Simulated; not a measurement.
# NiSe (Sederholmite): the cost of one run

Computed with an electronic-structure code (DFT LDA, with the methods named in each step, unless a step's input says otherwise).

## (1) The structure to begin with

It takes space group P6_3/mmc (No. 194, hexagonal). Conventional cell: a = 3.661 Å, b = 3.661 Å, c = 5.356 Å, α = 90.00°, β = 90.00°, γ = 120.00°. Ni (site symmetry -3m) is surrounded by 6 Se at 2.50 Å and 2 Ni at 2.68 Å. Se (site symmetry -6m2) has 6 Ni at 2.50 Å as nearest neighbours.

As a file:

```xyz
4
Lattice="3.6613 0.0000 0.0000 -1.8307 3.1708 0.0000 0.0000 0.0000 5.3562" Properties=species:S:1:pos:R:3 pbc="T T T"
Ni    0.0000    0.0000    0.0000
Ni    0.0000    0.0000    2.6781
Se    0.0000    2.1139    1.3391
Se    1.8307    1.0569    4.0171
```

Atoms are numbered in the order of the input: Ni1, Ni2, Se3, Se4.

## (2) Free moments, LAPW

Contents of input.yaml:

```yaml
crystal:
  lattice:
    - [3.6613, 0.0, 0.0]
    - [-1.83065, 3.1707788109, 0.0]
    - [0.0, 0.0, 5.3562]
  atoms:
    - { symbol: Ni, position: [0.0, 0.0, 0.0], spin: 1.5 }
    - { symbol: Ni, position: [0.0, 0.0, 0.5], spin: 1.5 }
    - { symbol: Se, position: [0.3333333333, 0.6666666667, 0.25] }
    - { symbol: Se, position: [0.6666666667, 0.3333333333, 0.75] }
magnetization:
  spin_polarized: true
kpoints:
  mp_grid: { grid: [9, 9, 6] }
scf:
  occupations: { method: fermi_dirac, width: 0.05 }
hamiltonian:
  xc: lda
  pseudopotentials: { kind: all_electron, lapw: { basis_error: 0.001 } }
output:
  forces: true
  stress: true
  eigenvalues: false
  populations: true
```

Run with:

```bash
$ dft run input.yaml --threads 2 --pin off --max-ram 6144MiB --backend cpu --events-out ev --progress --plain --runs-dir out
```

What time and memory should one allow on 2 threads of AMD EPYC 9R45 (Zen 5), shared host?

About 19 s, with a peak of 0.94 GiB.
